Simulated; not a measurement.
# Trial inputs on TlSbS2

All trials start from this input:

```yaml
crystal:
  lattice:
    - [4.122701, 0.0, 0.0]
    - [0.0, 4.122701, 0.0]
    - [0.0, 0.0, 5.826779]
  atoms:
    - { symbol: Tl, position: [0.0, 0.0, 0.0] }
    - { symbol: Sb, position: [0.5, 0.5, 0.5] }
    - { symbol: S, position: [0.0, 0.0, 0.5] }
    - { symbol: S, position: [0.5, 0.5, 0.0] }
basis:
  ecutwfc: 420
kpoints:
  mp_grid: { grid: [4, 4, 4] }
hamiltonian:
  xc: pbe
scf:
  occupations: { method: gaussian, width: 0.1 }
output:
  forces: true
  stress: true
  eigenvalues: true
```

Command:

```bash
dft run input.yaml --threads 1 --pin off --max-ram 1331MiB --backend cpu --events-out ev --progress --plain --runs-dir out
```

The run converges in 7 SCF iterations on 18 irreducible k-points: pressure -0.18 GPa, no gap.

The inputs are trials, many of them unsound on purpose. Their numbers show the effect of the settings and aren't properties of the material. Each trial's input is given as a difference from the reference's; energies are extrapolated to zero smearing where there is one, and pressure is positive in compression. Charged cells sit in a uniform background, and their pressures hang on that convention.

**Question.** Trial 1:

```diff
+total_charge: -1
 basis:
-  ecutwfc: 420
+  ecutwfc: 500
 kpoints:
-  mp_grid: { grid: [4, 4, 4] }
+  mp_grid: { grid: [1, 1, 1] }
 hamiltonian:
-  xc: pbe
+  xc: r2scan
 scf:
+  convergence: { dr2_threshold: "1e-3 eV" }
```

What happens?

**Answer.** The run converges in 6 SCF iterations on 1 irreducible k-point: pressure 3.98 GPa (with the neutralising background of the charged cell), no gap. It warns that the SCF threshold is loose for the forces; that not every printed level is settled; that the SCF threshold is loose for the stress.

**Question.** Trial 2:

```diff
 kpoints:
-  mp_grid: { grid: [4, 4, 4] }
+  mp_grid: { grid: [5, 1, 1], shift: [0.5, 0.5, 0] }
 scf:
-  occupations: { method: gaussian, width: 0.1 }
+  occupations: { method: tetrahedron_uncorrected }
```

What does the program give?

**Answer.** The run converges in 9 SCF iterations on 3 irreducible k-points: energy 1.34 eV per atom below the reference, pressure -10.69 GPa, gap on the sampled k-points 0.85 eV (the reference is a metal, so it comes from the sampling or the changed settings). It warns that the printed bands weren't solved further after the SCF; that the mesh lowers the symmetry.

**Question.** Trial 3:

```diff
 basis:
-  ecutwfc: 420
+  ecutwfc: "8 Ha"
 scf:
+  lower_state_search: "off"
+  mixing: { beta: 0.4 }
+  max_iter: 75
```

What does the program give?

**Answer.** The run converges in 8 SCF iterations on 18 irreducible k-points: energy 1.90 eV per atom above the reference, pressure 0.91 GPa (unreliable at so low a cutoff), no gap. It warns that the cutoff lies under the recommended one, 420 eV for these potentials.

**Question.** Trial 4:

```diff
 basis:
-  ecutwfc: 420
+  ecutwfc: "31 Ry"
 kpoints:
-  mp_grid: { grid: [4, 4, 4] }
+  mp_grid: { kspacing: 0.69 }
 hamiltonian:
+  hubbard: { sites: [{ species: S, l: p, u_eff: 8.9 }] }
+relax:
+  adjacent_minimum: "off"
+  f_tol: 0.008
+  max_steps: 30
+  cell: {}
```

What does the program give?

**Answer.** The relaxation ends after 10 steps and 60 SCF iterations, 75.9 meV per atom in free energy under its start, at 26.44 Å³/atom: pressure 0.00 GPa, no gap. It warns that the count of filled bands differs between k-points. Under a U the state reached may not be the lowest.

**Question.** Trial 5:

```diff
 kpoints:
-  mp_grid: { grid: [4, 4, 4] }
+  mp_grid: { grid: [1, 1, 1], shift: [0, 0, 0.5] }
 hamiltonian:
-  xc: pbe
+  xc: pw92
 scf:
+  convergence: { dr2_threshold: "1e-13 eV" }
```

How does this run end?

**Answer.** The run converges in 13 SCF iterations on 1 irreducible k-point: pressure -2.78 GPa, gap on the sampled k-points 1.70 eV (the reference is a metal, so it comes from the sampling or the changed settings).

**Question.** Trial 6:

```diff
 kpoints:
-  mp_grid: { grid: [4, 4, 4] }
+  mp_grid: { grid: [1, 1, 1] }
 scf:
+  n_extra_bands: 8
+  mixing: { algorithm: msr1, preconditioner: kerker_dos }
+  initial_density: { chi_scale: 0, normalization: atom }
+  max_iter: 77
+accuracy: low
```

How does this run end?

**Answer.** The run converges in 9 SCF iterations on 1 irreducible k-point: energy 519 meV per atom below the reference, pressure 0.53 GPa, gap on the sampled k-points 3.94 eV (the reference is a metal, so it comes from the sampling or the changed settings).

**Question.** Trial 7:

```diff
 basis:
+  precision: single
 hamiltonian:
+  dispersion: d4
 scf:
+  max_iter: 61
```

What happens?

**Answer.** The program refuses the input:

```text
Error: YAML parse error: error: line 13 column 14: unknown variant `single`, expected one of auto, f64
```

Next try, with these keys changed back:

```diff
 basis:
-  precision: single
```

The run converges in 7 SCF iterations on 18 irreducible k-points: pressure -2.54 GPa, no gap.

Timing: 8 of the runs behind this (inputs of 4 atoms) needed 0.82 to 19 s of wall time each (median 2.3 s), on one thread (processor not recorded). Among them: PBE single point (4 runs), 0.82 to 3.1 s each; PBE+D4 single point, 3.2 s; r2SCAN single point, 3.2 s; PBE+U cell relaxation, 19 s. This isn't a like-for-like benchmark. The program was a development build.
